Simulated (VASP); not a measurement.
A run of VASP 6.6.1 is set up as follows.

The input INCAR:

```
PREC = Accurate
ENCUT = 900
EDIFF = 1E-8
ISMEAR = 0
SIGMA = 0.05
LREAL = F
LASPH = T
NELM = 100
ALGO = Normal
ISIF = 2
LWAVE = F
LCHARG = F
GGA = PS
NBANDS = 55
ADDGRID = F
```

File KPOINTS:

```
Automatic mesh
0
Gamma
  6 6 6
```

The input POSCAR:

```
ZnSnO3
1.0
    2.6895127875      1.5527909318      4.7649044127
   -2.6895127875      1.5527909318      4.7649044127
    0.0000000000     -3.1055818637      4.7649044127
Sn Zn O
2 2 6
Direct
    0.8500380000      0.8500380000      0.8500380000
    0.1499620000      0.1499620000      0.1499620000
    0.6345380000      0.6345380000      0.6345380000
    0.3654620000      0.3654620000      0.3654620000
    0.2401540000      0.9500130000      0.5542380000
    0.5542380000      0.2401540000      0.9500130000
    0.9500130000      0.5542380000      0.2401540000
    0.4457620000      0.7598460000      0.0499870000
    0.7598460000      0.0499870000      0.4457620000
    0.0499870000      0.4457620000      0.7598460000
```

Potentials or basis: VASP PAW PBE potentials, release 64 (Sn_d, Zn, O).

Launch:

```console
$ cat potpaw_PBE.64/Sn_d/POTCAR potpaw_PBE.64/Zn/POTCAR potpaw_PBE.64/O/POTCAR > POTCAR
$ mpirun -np 1 vasp_std > vasp.out
```

(1) Predict the pressure.

(2) What does it give for the largest force?

## Answers

(1) -6.2 GPa.

(2) 0.071 eV/Å.

Caveat: the PAW data sets were made with another functional, which shifts forces and pressure a little.

Run time: the PBEsol single point behind this (10 atoms in its input) needed 12 min (wall time) on one MPI rank of Intel Xeon Platinum 8488C (Sapphire Rapids). The host was shared, so the time is rough.
